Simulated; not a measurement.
Wanted: the native input for a run.

```yaml
Task: elastic constants
Functional: r2SCAN
Dispersion: D3(BJ)
Potentials_or_basis: all-electron LAPW, scalar-relativistic
Cutoff: 352 eV (chosen from the basis error)
Basis_error_allowed: 0.002 eV/atom
k_mesh: 8 × 8 × 4
Occupations: gaussian, width 0.05 eV
Spin: collinear spin, ferromagnetic start
Starting_moments: "[0.5, 0.5, 0.0] μB"
```

The system is W2C.

```
CELL_PARAMETERS angstrom
3.07005 0.00000 0.00000
-1.53502 2.65874 0.00000
0.00000 0.00000 4.67843
ATOMIC_POSITIONS crystal
W 0.66667 0.33333 0.25367
W 0.33333 0.66667 0.74633
C 0.00000 0.00000 0.00000
```

The cell comes from a database or a generator and needn't be the stable form of this composition.

One way to write it, as run:

input.yaml

```yaml
crystal:
  lattice:
    - [3.070045642, 0.0, 0.0]
    - [-1.535022821, 2.6587375167, 0.0]
    - [0.0, 0.0, 4.678428]
  atoms:
    - { symbol: W, position: [0.6666666667, 0.3333333333, 0.253669], spin: 0.5 }
    - { symbol: W, position: [0.3333333333, 0.6666666667, 0.746331], spin: 0.5 }
    - { symbol: C, position: [0.0, 0.0, 0.0] }
kpoints:
  mp_grid: { grid: [8, 8, 4] }
scf:
  occupations: { method: gaussian, width: 0.05 }
hamiltonian:
  xc: r2scan
  dispersion: d3bj
  pseudopotentials: { kind: all_electron, lapw: { basis_error: 0.002 } }
magnetization:
  spin_polarized: true
output:
  forces: true
  stress: true
elastic:
  mode: relaxed_ion
  stencil: two_point
```

Potentials or basis: all-electron LAPW, scalar-relativistic.

Run with:

```console
$ dft run input.yaml --threads 2 --pin off --max-ram 6144MiB --backend cpu --events-out ev --progress --plain --runs-dir out
```

Results of the run:

| Quantity | Value |
| --- | --- |
| Pressure | -8.5 GPa |
| Band gap on the k mesh | none (metal or under the smearing width) |
| Net moment | 0.00 μB per cell |
| Absolute moment | 0.00 μB per cell |
| Voigt bulk modulus | 297 GPa |

Caveat: the k mesh is thin for a metal, which can move the energy by tens of meV per atom; a metal's response needs a denser mesh; the cell is more than 3 GPa from zero pressure, which shifts response properties; the program listed the state as in doubt; elastic constants of metals need much finer meshes, so these are rough; pairwise dispersion overbinds metals, which lowers pressure and volume; the dispersion damping was fitted for another functional or another form of the correction.

Wall time 6.4 min on 2 threads of AMD EPYC 9R45 96-Core Processor (Zen 5) (shared host), peak memory 1.3 GiB.
